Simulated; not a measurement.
LuAl3 under changes of volume

One of the cells (18.109 Å³/atom); the others are scaled copies at fixed shape and fractional positions:

```xyz
4
Lattice="4.1685 0.0000 0.0000 0.0000 4.1685 0.0000 0.0000 0.0000 4.1685" Properties=species:S:1:pos:R:3 pbc="T T T"
Lu    0.0000    0.0000    0.0000
Al    2.0843    0.0000    2.0843
Al    2.0843    2.0843    0.0000
Al    0.0000    2.0843    2.0843
```

The cell comes from a database or a generator and needn't be the stable form of this composition.

* Program: an electronic-structure code
* Functional: PBE
* Potentials or basis: built-in PAW
* Cutoff: 420 eV (not typed: the program's choice for these potentials)
* k mesh: 7 × 7 × 7
* Occupations: fermi-dirac, width 0.05 eV
* Spin: no spin polarisation

```tsv
volume (Å³/atom)	energy over the lowest point (meV/atom)	pressure (GPa)
17.022	26.24	7.0
17.385	12.97	4.8
17.747	4.48	2.8
18.109	0.32	1.0
18.471	0.00	-0.6
18.833	?	?
19.195	9.28	-3.3
```

**Question.** What does the run at 18.833 Å³/atom give?

**Answer.** Energy over the lowest point 3.11 meV/atom; pressure -2.0 GPa.

Worked out: A Birch-Murnaghan fit of order 3 (a polynomial in V^(-2/3)) to the other rows has its minimum at 18.32 Å³/atom with B0 = V·E''(V) = 80 GPa and B' = 4.6. It gives 3.10 meV/atom at 18.833 Å³/atom, against the run's 3.11, and -dE/dV = -2.1 GPa, against -2.0.

Energies are extrapolated to zero smearing.

Timing: 7 timed runs behind this (PBE single point; inputs of 4 atoms) needed 1.6 to 2.2 s of wall time each (median 1.9 s), on 2 threads of Intel Xeon at 2.7 GHz. Launch command: `dft run input.yaml --threads 2 --pin off --max-ram 5120MiB --backend cpu --events-out ev --progress --plain --runs-dir out`. The hosts were shared, and the program was a development build.
